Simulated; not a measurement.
The cell is COD entry 9009113, as deposited and not checked against the literature; nothing was relaxed. It differs from other determinations.

NiTe₂: DFT, PBE, PAW with the program's default frozen-core files, scalar-relativistic.

```yaml
crystal:
  lattice:
    - [3.8609982316, 0.0, 0.0]
    - [-1.9304991158, 3.3437225525, 0.0]
    - [0.0, 0.0, 5.297]
  atoms:
    - { symbol: Ni, position: [0.0, 0.0, 0.0], spin: 1.5 }
    - { symbol: Te, position: [0.3333333333, 0.6666666667, 0.25] }
    - { symbol: Te, position: [0.6666666667, 0.3333333333, 0.75] }
magnetization:
  spin_polarized: true
kpoints:
  mp_grid: { grid: [12, 12, 8] }
  band_path:
    path:
      - [0.0, 0.0, 0.0]
      - [0.5, 0.0, 0.0]
      - [0.3333333333, 0.3333333333, 0.0]
      - [0.0, 0.0, 0.0]
      - [0.0, 0.0, 0.5]
      - [0.5, 0.0, 0.5]
      - [0.3333333333, 0.3333333333, 0.5]
      - [0.0, 0.0, 0.5]
      - [0.5, 0.0, 0.5]
    npoints: 8
scf:
  occupations: { method: fermi_dirac, width: 0.03 }
hamiltonian:
  xc: pbe
  pseudopotentials: { kind: paw }
output:
  forces: true
  stress: true
  eigenvalues: true
  efg: { contact_densities: true }
  populations: true
  bader: true
  dos: { projected: true, de: 0.2, e_range: [-14, 8] }
```

Output:

```
Te: output.efg is read without spin–orbit coupling, which moves field gradients at and beside such atoms by some per cent and up to a factor of two; PAW files take it under magnetization.noncollinear and magnetization.spin_orbit
Engine: dft
Pseudopotentials: kind: paw
Pseudopotential: Ni, paw, valence charge 18, recommended cutoff 420 eV (normal)
Pseudopotential: Te, paw, valence charge 16, recommended cutoff 420 eV (normal)
Functional definition: PBE
  parameter kappa = 0.804
  parameter beta = 0.06672455060314922
  exchange = pbe_x(kappa = kappa, mu = beta*pi^2/3)
  correlation = pbe_c(beta = beta)
Crystal: 3 atoms, lattice volume = 68.385 Å³
Basis set: ecut = 420 eV, 1325 PW (Γ), exchange–correlation on 54×54×72 points (8 copies of the dense FFT grid, shifted against one another)
Bands: 31, of which v1, the nominal top of the filled ones, is band 25 counted from 1 (24 counted from 0)
Symmetry: 12 space group operations
Space group: P-3m1 (ITA 164), of the structure as read, at distance tolerance 4.1e-5 Å
Magnetic group: BNS 164.85 (UNI 1315), of the structure as read, at distance tolerance 4.1e-5 Å
k-points: 131 of 1152
Non-local potential: Ni, projectors of the file, l = 0: 3, l = 1: 2, l = 2: 3, l = 3: 1
Non-local potential: Te, projectors of the file, l = 0: 2, l = 1: 2, l = 2: 2, l = 3: 2
PAW form: soft (Blöchl's): semilocal exchange-correlation on the pseudo side does not see the compensation charge
PAW one-centre angular grid: Ni, 590 points (default); XC on 64 Gauss nodes
PAW one-centre angular grid: Te, 590 points (default); XC on 64 Gauss nodes
Initial density: superposition of atomic densities (chi_scale 0.1, normalization cell)
Starting moments: Σ|m| = 1.5 μB on 1 of 3 sites
Initial wavefunctions: pseudopotential atomic-orbital guess
Functional: x = pbe(κ = 0.804, μ = 0.2195149727645171), c = pbe(β = 0.06672455060314922)
SCF iter   1: F=—  HF=-19798.790277 eV  |F-HF|=—  |Δ(HF+E_count)|=         —  Δρ=8.67e-2 (↑5.72e-2 ↓8.67e-2)  dr2=1.80e0  dr2_m=3.08e0  M=0.190 μB ∫|m|=0.296 μB  β_m=0.30  ethr=3.10e-3  ⟨swp⟩=6.9  Hψ=34179  notcnv=0
Mixer restart at iter 1: flushing history
preconditioner: auto → Kerker (q_TF=auto, 2.590 Å⁻¹)  [metal: Δε(μ)=0.030 eV  Ē_g=8.678 eV  σ=0.030 eV  W_gap=0.24  n_scr=22 (ndim 8)  ℏωp=21.1 eV  f_vac=0.004  D(μ)=1.10/eV (n_scr^D=2)]
spin=Collinear: Kerker preconditioning applied to the charge; magnetization (m = ρ↑ − ρ↓) channel mixes plain (no charge-response kernel on spin).
SCF iter   2: F=—  HF=-19799.561211 eV  |F-HF|=—  |Δ(HF+E_count)|=   7.71e-1  Δρ=6.30e-2 (↑4.44e-2 ↓6.30e-2)  dr2=1.24e0  dr2_m=1.71e0  M=0.161 μB ∫|m|=0.240 μB  β_m=0.65  ethr=3.10e-3  ⟨swp⟩=2.0  Hψ=11422  notcnv=0  defer=315
SCF iter   3: F=—  HF=-19800.414902 eV  |F-HF|=—  |Δ(HF+E_count)|=   8.54e-1  Δρ=2.04e-2 (↑1.34e-2 ↓2.04e-2)  dr2=9.29e-1  dr2_m=8.45e-3  M=0.017 μB ∫|m|=0.042 μB  β_m=0.59  ethr=2.49e-3  ⟨swp⟩=3.0  Hψ=11989  notcnv=0  defer=315
SCF iter   4: F=—  HF=-19800.269412 eV  |F-HF|=—  |Δ(HF+E_count)|=   1.45e-1  Δρ=6.99e-3 (↑6.51e-3 ↓6.99e-3)  dr2=8.84e-2  dr2_m=8.40e-4  M=0.016 μB ∫|m|=0.033 μB  β_m=0.67  ethr=1.86e-3  ⟨swp⟩=2.1  Hψ=12827  notcnv=0  defer=318
SCF iter   5: F=—  HF=-19800.267985 eV  |F-HF|=—  |Δ(HF+E_count)|=   1.43e-3  Δρ=6.29e-3 (↑5.89e-3 ↓6.29e-3)  dr2=5.91e-2  dr2_m=9.91e-5  M=0.005 μB ∫|m|=0.012 μB  β_m=0.84  ethr=1.77e-4  ⟨swp⟩=2.4  Hψ=11435  notcnv=0  defer=318
SCF iter   6: F=—  HF=-19800.290334 eV  |F-HF|=—  |Δ(HF+E_count)|=   2.23e-2  Δρ=3.83e-3 (↑3.83e-3 ↓3.60e-3)  dr2=2.74e-2  dr2_m=1.01e-5  M=0.003 μB ∫|m|=0.005 μB  β_m=0.92  ethr=1.18e-4  ⟨swp⟩=2.0  Hψ=10810  notcnv=0  defer=318
SCF iter   7: F=—  HF=-19800.289291 eV  |F-HF|=—  |Δ(HF+E_count)|=   1.04e-3  Δρ=5.84e-4 (↑5.84e-4 ↓5.82e-4)  dr2=9.33e-4  dr2_m=2.61e-7  M=0.001 μB ∫|m|=0.001 μB  β_m=0.96  ethr=5.47e-5  ⟨swp⟩=2.0  Hψ=11788  notcnv=0  defer=318
SCF iter   8: F=—  HF=-19800.289357 eV  |F-HF|=—  |Δ(HF+E_count)|=   6.64e-5  Δρ=1.60e-4 (↑1.48e-4 ↓1.60e-4)  dr2=7.05e-5  dr2_m=5.41e-8  M=0.000 μB ∫|m|=0.000 μB  β_m=0.96  ethr=1.87e-6  ⟨swp⟩=1.8  Hψ=10326  notcnv=0  defer=311
SCF iter   9: F=—  HF=-19800.289360 eV  |F-HF|=—  |Δ(HF+E_count)|=   2.80e-6  Δρ=2.58e-5 (↑2.53e-5 ↓2.58e-5)  dr2=3.38e-6  dr2_m=1.31e-8  M=-0.000 μB ∫|m|=0.000 μB  β_m=0.98  ethr=1.41e-7  ⟨swp⟩=2.0  Hψ=10656  notcnv=0  defer=311
SCF iter  10: F=—  HF=-19800.289361 eV  |F-HF|=—  |Δ(HF+E_count)|=   1.10e-6  Δρ=1.78e-5 (↑1.78e-5 ↓1.48e-5)  dr2=9.09e-7  dr2_m=2.98e-9  M=-0.000 μB ∫|m|=0.000 μB  β_m=0.99  ethr=6.76e-9  ⟨swp⟩=2.0  Hψ=13441  notcnv=0  defer=311
SCF iter  11: F=—  HF=-19800.289361 eV  |F-HF|=—  |Δ(HF+E_count)|=   2.79e-7  Δρ=3.75e-6 (↑3.28e-6 ↓3.75e-6)  dr2=4.47e-8  dr2_m=5.97e-10  M=-0.000 μB ∫|m|=0.000 μB  β_m=0.99  ethr=1.82e-9  ⟨swp⟩=2.0  Hψ=10783  notcnv=0  defer=311
SCF iter  12: F=—  HF=-19800.289361 eV  |F-HF|=—  |Δ(HF+E_count)|=   2.45e-8  Δρ=3.36e-6 (↑3.36e-6 ↓2.86e-6)  dr2=2.27e-8  dr2_m=5.37e-11  M=0.000 μB ∫|m|=0.000 μB  β_m=1.00  ethr=8.94e-11  ⟨swp⟩=2.0  Hψ=10885  notcnv=0  defer=311
SCF iter  13: F=-19800.289361 eV  HF=-19800.289361 eV  |F-HF|=2.15e-9  |Δ(HF+E_count)|=   2.69e-9  Δρ=1.13e-6 (↑1.13e-6 ↓9.43e-7)  dr2=2.24e-9  dr2_m=6.66e-12  M=0.000 μB ∫|m|=0.000 μB  ethr=4.55e-11  ⟨swp⟩=7.9  Hψ=29891  notcnv=0
SCF 1 converged in 13 iterations: F = -19800.289361 eV  dr2 = 2.24e-9
  greatest PAW one-centre occupation: 1.001 electrons in one spin orbital (limit 2), on the Ni atom at site 0 (counted from 0), in its partial waves of l = 1
WARN: the starting moments were not kept: the SCF closed with an absolute magnetisation of 5.8e-6 μB, where they sum to 1.5 μB in size (1 site). That is at most 0.1 of that sum. Measured as dr2_m measures the in/out step, that magnetisation stands 3.4e-11 eV from none, at or under the dr2_threshold of 1.0e-7 eV: it is no larger than a step whose dr2_m would equal this threshold. The system may hold no moment; this SCF shows only that its start led to no more than that. To try another start: raise the starting moments (crystal.atoms[].spin, magnetization.per_species, magnetization.initial_magnetization, or on a non-collinear deck that types none of these the spinor_matrix: blocks that start its atoms; where the total moment is fixed, keep their sum and leave initial_magnetization as it is; typed ones take the place of any that the run laid by itself, positive ones on a crystal's lanthanoids without a Hubbard term where scf.initial_density.shell_occupations: [] is typed) or, if the notice of its spin-set hold's release reads "site moments contracting" or "site moments show no strong build", lengthen the hold (scf.mixing.spin_hold: { on: { confirm: 4 } }). Each may lead to a state that holds a moment. A second SCF, from the converged charge density, with the starting moments and any scf.initial_density.shell_occupations laid on it anew, would have followed, and was not run: the deck does not ask for one (magnetization.retry_lost_moments is false, the default). To let it run, set magnetization.retry_lost_moments: true and run the deck again, where that key's refused combinations let it; where memory then withholds it, that run's warning says so.
NSCF: frozen V_eff on 65 k-points
SCF converged after 13 iterations
Magnetization: 0.0000 μB (25.0000 up, 25.0000 down)
Absolute magnetization: 0.0000 μB (∫|ρ↑−ρ↓|, with the PAW one-centre terms)
Spin contamination: 0.0000 ħ² per cell (⟨S²⟩ above its minimum at these occupations)
Per-site moments (μB) at R_I (Å): [(3.005784348219693e-6, 1.0695402353372694), (2.209009170650472e-7, 1.0695402353372694), (2.209009170254748e-7, 1.0695402353372694)]
Free energy (F): -19800.289361 eV
Harris-Foulkes:  -19800.289361 eV  (|F-HF|=2.15e-9)
Internal energy: -19800.283344 eV  (E = F + TS)
E sigma→0 (E₀):  -19800.286353 eV
Entropy (-TS):   -0.006017 eV (-2.006 meV/atom)
Fermi energy:    12.280769 eV
--- Per-component energies (eV) ---
  E_band       = -817.763924
  E_kinetic    = 645.644041
  E_local      = -7027.492181  (includes V_loc(G=0)·N_el)
  E_nonlocal   = 17.632401
  E_hartree    = 3577.733793
  E_xc         = -333.802176
  E_vxc        = -318.281625  (∫ρ·V_xc dr)
  E_paw        = -10957.470946  (= ΣΔE_a)
  E_vpaw       = -1290.738722  (= ΣTr[D̂ρ^β])
  E_aug_tail   = 0.000189  (compensation charges beyond the density's cutoff)
  E_ewald      = -5722.528465
  E_smearing   = -0.006017  (= −TS)
  E_closure    = 0.000000  (closes the sum)
  Σ components = -19800.289361   (vs F -19800.289361, Δ=0.00e0)
--- Forces (eV/Å), atoms counted from 1 ---
  atom   1  Ni     0.00000000     0.00000000     0.00000000
  atom   2  Te    -0.00000000     0.00000000    -0.07497207
  atom   3  Te     0.00000000     0.00000000     0.07497207
  max |Σ_I F_I| component: 2.34e-31 eV/Å
--- Stress (GPa, compression-positive) ---
        1.135550      -0.000000      -0.000000
       -0.000000       1.135550       0.000000
       -0.000000       0.000000       0.557909
  P = ⅓ Tr σ = 0.9430 GPa (9.430 kbar)
--- PAW observables at the nuclei: V_zz in 10²¹ V/m², potentials from the cell's mean, atoms counted from 1 ---
  atom   1  Ni V_zz =    +1.114418   η = 0.0000   by run symmetry: allowed
            electrostatic potential = -3571.631497 V   contact ρ = 130400.287690 e/Å³   contact ρ_s (e/Å³): all electrons -0.000006, valence +0.000004
  atom   2  Te V_zz =    +9.455199   η = 0.0000   by run symmetry: allowed
            electrostatic potential = -8650.661981 V   contact ρ = 1468758.928185 e/Å³   contact ρ_s (e/Å³): all electrons +0.000024, valence +0.000024
  atom   3  Te V_zz =    +9.455199   η = 0.0000   by run symmetry: allowed
            electrostatic potential = -8650.661981 V   contact ρ = 1468758.928185 e/Å³   contact ρ_s (e/Å³): all electrons +0.000024, valence +0.000024
--- Band table (eV; the first three rows and the last of 262) ---
  k-point 0 ↑: bands = ["-91.1829", "-51.6030", "-51.6030", "-51.5643", "-24.9879", "-24.9879", "-24.9875", "-24.9850", "-24.9657", "-24.9657", "-24.9475", "-24.9475", "-24.9471", "-24.9471", "-1.4586", "1.8349", "6.2124", "8.7203", "8.7203", "10.1618", "10.1618", "10.6124", "12.5713", "12.5713", "13.2155", "13.2155", "14.5676", "15.8862", "17.7410", "18.7320", "18.7320"]
  k-point 1 ↑: bands = ["-91.1829", "-51.6030", "-51.6030", "-51.5643", "-24.9874", "-24.9872", "-24.9872", "-24.9851", "-24.9669", "-24.9669", "-24.9478", "-24.9478", "-24.9462", "-24.9462", "-1.3883", "1.5890", "6.5683", "8.7349", "8.7349", "10.1595", "10.1595", "10.6126", "12.4485", "12.4485", "13.3603", "13.3603", "14.1463", "15.9814", "17.9068", "18.5373", "18.5373"]
  k-point 2 ↑: bands = ["-91.1829", "-51.6030", "-51.6030", "-51.5643", "-24.9871", "-24.9853", "-24.9853", "-24.9853", "-24.9700", "-24.9700", "-24.9478", "-24.9478", "-24.9451", "-24.9451", "-1.1825", "1.0341", "7.4386", "8.7710", "8.7710", "10.1544", "10.1544", "10.6085", "12.2416", "12.2416", "13.1760", "13.6251", "13.6251", "16.2615", "18.1528", "18.1528", "18.1823"]
  k-point 130 ↓: bands = ["-91.1829", "-51.6034", "-51.6034", "-51.5642", "-24.9899", "-24.9899", "-24.9792", "-24.9776", "-24.9707", "-24.9707", "-24.9444", "-24.9436", "-24.9436", "-24.9426", "1.1893", "1.1893", "6.8737", "6.8737", "7.1829", "8.4246", "9.8024", "9.8024", "10.2958", "10.5711", "10.5711", "14.3549", "14.3549", "19.0676", "19.0676", "19.3848", "19.9363"]
--- Löwdin populations: 3 sites ---
  site symbol       q [e]    m [muB]
     0     Ni     17.5804     0.0000
     1     Te     16.0540     0.0000
     2     Te     16.0540     0.0000
  spilling = 0.006231 (of n_electrons = 50.000000)
--- Bader charges: 3 sites ---
  site symbol  charge [e]  shift [e]    m [muB]
     0     Ni      0.0047     0.0062     0.0000
     1     Te     -0.0024     0.0031     0.0000
     2     Te     -0.0023     0.0031     0.0000
  estimated error of the sums over rays = 2.7e-4 e
```

populations.tsv:

```
# site	symbol	l	j	q_up	q_dn
# orbitals = lowdin
# n_electrons = 50.000000
# spilling = 0.006231
0	Ni	0_3S	-	0.998191	0.998191
0	Ni	0_4S	-	0.337359	0.337359
0	Ni	1_3P	-	2.999549	2.999549
0	Ni	2_3D	-	4.455102	4.455099
1	Te	0_5S	-	0.954115	0.954114
1	Te	1_5P	-	2.073407	2.073407
1	Te	2_4D	-	4.999494	4.999494
2	Te	0_5S	-	0.954115	0.954114
2	Te	1_5P	-	2.073407	2.073407
2	Te	2_4D	-	4.999494	4.999494
```

bader_charges.tsv:

```
# site	symbol	x_ang	y_ang	z_ang	partial_charge_e	electrons	volume_ang3	relative_density_drop	shared_charge_e	partial_wave_shift_e	spin_moment_mub
# quadrature_error_electrons = 2.7e-4
0	Ni	0.0000	0.0000	0.0000	0.00469	27.99531	13.13	-	0.00469	0.00623	0.00000
1	Te	0.0000	2.2291	1.3243	-0.00235	52.00235	27.63	-	-0.00235	0.00311	0.00000
2	Te	1.9305	1.1146	3.9727	-0.00233	52.00233	27.63	-	-0.00233	0.00311	0.00000
```

Cost: the run behind this (3 atoms in its input) took 66 s (wall time) on one thread (processor not recorded). The program was a development build.
